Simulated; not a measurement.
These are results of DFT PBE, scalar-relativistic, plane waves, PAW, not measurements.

Structure of NbAs$_{2}$:

```
CELL_PARAMETERS angstrom
4.71742 -1.70525 -0.00148
4.71742 1.70525 -0.00148
-3.86042 0.00000 6.85559
ATOMIC_POSITIONS crystal
Nb 0.15684 0.15684 0.19583
Nb 0.84316 0.84316 0.80417
As 0.40519 0.40519 0.10682
As 0.59481 0.59481 0.89318
As 0.85857 0.85857 0.47149
As 0.14143 0.14143 0.52851
```

Settings: cutoff 420 eV, Γ-centred mesh 12×12×6 on the computed 6-atom cell, Gaussian smearing of 0.10 eV; no spin polarisation.

Levels along Γ–C | C2–Y2–Γ–M2–D | D2–A–Γ | L2–Γ–V2, in eV from the Fermi level, sorted by energy at each point. Points in fractions of the primitive reciprocal vectors: Γ (0.000 0.000 0.000), C (-0.293 0.293 0.000), C2 (-0.707 -0.293 0.000), Y2 (-0.500 -0.500 0.000), M2 (-0.500 -0.500 0.500), D (-0.732 -0.268 0.500), D2 (-0.268 0.268 0.500), A (0.000 0.000 0.500), L2 (-0.500 0.000 0.500), V2 (-0.500 0.000 0.000).
```csv
point,"k (1/Å, with 2π)",band 40,band 41,band 42,band 43,band 44,band 45,band 46
Γ,0.000,-1.71,-1.08,-0.85,-0.27,0.80,1.17,1.95
-,0.154,-1.73,-1.16,-1.13,-0.27,0.90,1.41,1.64
-,0.308,-1.78,-1.45,-1.36,-0.40,1.10,1.18,1.69
-,0.463,-2.01,-1.56,-1.54,-0.64,0.93,1.45,1.68
-,0.617,-2.21,-1.71,-1.65,-0.90,1.04,1.71,1.73
-,0.771,-2.05,-1.76,-1.76,-1.12,1.15,1.47,1.84
-,0.925,-1.89,-1.82,-1.67,-1.19,1.02,1.11,1.79
C,1.080,-2.13,-1.55,-1.44,-1.08,0.82,0.93,1.61
C2,1.080,-2.13,-1.55,-1.44,-1.08,0.82,0.93,1.61
-,1.189,-1.77,-1.38,-1.17,-0.98,0.74,0.91,1.41
-,1.298,-1.41,-1.23,-0.92,-0.87,0.71,0.98,1.15
-,1.407,-1.20,-1.14,-0.74,-0.61,0.59,0.91,1.15
-,1.516,-1.11,-1.02,-0.62,-0.23,0.29,0.79,1.45
-,1.624,-1.01,-0.68,-0.46,-0.09,0.14,0.74,1.76
-,1.733,-0.93,-0.49,-0.34,-0.22,0.41,0.74,1.81
Y2,1.842,-0.86,-0.78,-0.20,-0.11,0.51,0.75,1.76
-,1.952,-0.96,-0.88,-0.29,-0.27,0.62,0.82,1.61
-,2.061,-1.13,-1.06,-0.59,-0.50,0.91,0.96,1.49
-,2.170,-1.22,-1.21,-0.78,-0.68,0.97,1.38,1.46
-,2.279,-1.29,-1.22,-1.00,-0.54,0.96,1.42,1.69
-,2.388,-1.44,-1.07,-1.01,-0.39,0.91,1.28,2.02
-,2.498,-1.61,-1.05,-0.90,-0.30,0.84,1.20,1.99
Γ,2.607,-1.71,-1.08,-0.85,-0.27,0.80,1.17,1.95
-,2.703,-1.69,-1.07,-0.84,-0.30,0.81,1.19,1.98
-,2.799,-1.64,-1.07,-0.80,-0.39,0.82,1.25,2.08
-,2.894,-1.54,-1.04,-0.70,-0.52,0.83,1.30,1.90
-,2.990,-1.50,-0.98,-0.66,-0.53,0.82,1.29,1.63
-,3.086,-1.51,-0.89,-0.75,-0.29,0.76,1.23,1.46
-,3.182,-1.09,-0.81,-0.74,-0.05,0.64,1.14,1.37
M2,3.278,-0.95,-0.75,-0.71,0.09,0.55,1.11,1.32
-,3.400,-0.95,-0.86,-0.64,0.01,0.15,1.35,1.53
-,3.522,-1.25,-0.94,-0.58,-0.23,-0.15,1.44,1.76
-,3.645,-1.50,-1.01,-0.95,-0.33,-0.07,1.54,1.74
-,3.767,-1.62,-1.38,-1.08,-0.48,0.29,1.53,1.63
-,3.889,-1.97,-1.74,-1.18,-0.61,0.70,1.41,1.41
-,4.011,-2.12,-2.10,-1.35,-0.68,1.01,1.32,1.39
D,4.134,-2.32,-2.07,-1.54,-0.76,1.05,1.34,1.49
D2,4.134,-2.32,-2.07,-1.54,-0.76,1.05,1.34,1.49
-,4.275,-2.10,-1.82,-1.72,-0.92,0.89,1.36,1.64
-,4.416,-1.84,-1.81,-1.52,-1.16,0.67,1.49,1.72
-,4.556,-1.89,-1.58,-1.47,-1.27,0.50,1.68,1.76
-,4.697,-1.99,-1.51,-1.45,-1.03,0.38,1.48,1.86
-,4.838,-1.97,-1.60,-0.88,-0.80,0.19,1.58,2.00
-,4.979,-1.79,-1.70,-0.63,-0.21,-0.04,1.84,2.08
A,5.120,-1.67,-1.31,-0.58,-0.18,0.09,1.99,2.08
-,5.186,-1.65,-1.25,-0.60,-0.34,0.27,1.90,1.94
-,5.251,-1.60,-1.10,-0.65,-0.56,0.53,1.72,1.81
-,5.317,-1.56,-0.92,-0.73,-0.70,0.78,1.54,1.67
-,5.382,-1.54,-0.88,-0.84,-0.61,0.91,1.39,1.63
-,5.447,-1.59,-0.97,-0.87,-0.43,0.90,1.27,1.74
-,5.513,-1.66,-1.04,-0.86,-0.31,0.83,1.19,1.89
Γ,5.579,-1.71,-1.08,-0.85,-0.27,0.80,1.17,1.95
L2,5.579,-1.88,-1.71,-1.39,-0.66,0.48,1.24,1.91
-,5.724,-2.05,-1.62,-1.44,-0.82,0.52,1.18,2.00
-,5.869,-2.18,-1.59,-1.50,-1.05,0.66,1.12,2.02
-,6.014,-2.19,-1.67,-1.36,-1.03,0.78,1.12,1.96
-,6.159,-1.94,-1.60,-1.20,-0.86,0.89,1.09,1.87
-,6.304,-1.75,-1.37,-1.15,-0.53,0.98,1.19,1.78
-,6.449,-1.71,-1.13,-1.03,-0.30,0.86,1.38,1.69
Γ,6.595,-1.71,-1.08,-0.85,-0.27,0.80,1.17,1.95
-,6.737,-1.72,-1.15,-1.06,-0.27,0.88,1.36,1.72
-,6.880,-1.76,-1.41,-1.22,-0.38,1.06,1.20,1.74
-,7.022,-1.88,-1.52,-1.39,-0.61,0.89,1.22,1.89
-,7.165,-2.04,-1.66,-1.55,-0.90,1.00,1.35,1.94
-,7.307,-1.87,-1.72,-1.59,-1.16,1.23,1.55,2.00
-,7.449,-2.07,-1.82,-1.36,-1.15,1.30,1.96,2.03
V2,7.592,-2.14,-1.84,-1.42,-0.97,1.43,1.91,2.19
```

Run time: a run of the PBE single point behind this (6 atoms in its input) needed 4.9 min of wall time on one thread of Arm Neoverse V2. The command was `dft run input.yaml --threads 1 --pin off --max-ram 2560MiB --backend cpu --events-out ev --progress --plain --runs-dir out`. The host was shared, so the time is rough. The program was a development build.
